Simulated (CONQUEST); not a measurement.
The system is MnO.

```
Mn O
1.0
     3.14508    0.00000    0.00000
     0.00000    3.14508    0.00000
     0.00000    0.00000    4.44782
Mn O
2 2
Direct
  0.00000 0.00000 0.00000
  0.50000 0.50000 0.50000
  0.00000 0.00000 0.50000
  0.50000 0.50000 0.00000
```

The cell is a database's computed one.

- Program: CONQUEST 1.3
- Task: single point
- Functional: PBEsol
- Potentials or basis: PseudoDojo NC PBEsol, DZP, grid cutoff 150 Ha
- k mesh: 8 × 8 × 6
- Occupations: fermi-dirac, width 0.05 eV
- Spin: collinear spin, ferromagnetic start
- Starting moments: [4.0, 4.0, 0.0, 0.0] μB

On this cell: pressure -5.5 GPa; largest force zero by symmetry; net moment 9.57 μB per cell; site moments Mn +4.62; O +0.17 μB; band gap on the k mesh none (metal or under the smearing width).

The same run follows on a disturbed copy (atoms moved at random, drawn with an rms of 0.05 Å):

```xyz
4
Lattice="3.1451 0.0000 0.0000 0.0000 3.1451 0.0000 0.0000 0.0000 4.4478" Properties=species:S:1:pos:R:3 pbc="T T T"
Mn    0.0222    3.1370    4.4030
Mn    1.5947    1.5645    2.1790
O     1.5710    1.5616    0.0376
O     3.1435    3.1341    2.2615
```

**Question.** What changes?

**Answer.** The energy (extrapolated to zero smearing) moves by +6.4 meV/atom; pressure -5.0 GPa; largest force 0.307 eV/Å; net moment 9.59 μB per cell; site moments Mn +4.62; O +0.17 μB; band gap on the k mesh none (metal or under the smearing width).

Forces in eV/Å, atoms in the order of the input:
```
Mn  -0.077 -0.009  0.297
Mn  -0.077 -0.009  0.297
O    0.077  0.015 -0.291
O    0.077  0.015 -0.291
```

Caveats: the box holds several primitive cells, so bands are folded and the points are those of the box's own zone; moments can come out somewhat high in this basis; the basis of atomic orbitals isn't converged, which shifts pressures, moduli and gaps; semilocal functionals often make such compounds metallic where correlation or magnetic order opens a gap, which also shifts bond lengths; only a ferromagnetic start was run, and an antiferromagnetic order may lie lower in energy.

Time and hardware: of two timed runs behind this (PBEsol single point), the shorter took 7.8 min of wall time and the longer 7.9 min, on one thread of Intel Xeon Platinum 8259CL (Skylake/Cascade Lake). Launch command: `OMP_NUM_THREADS=1 Conquest`. The hosts were shared with other jobs.
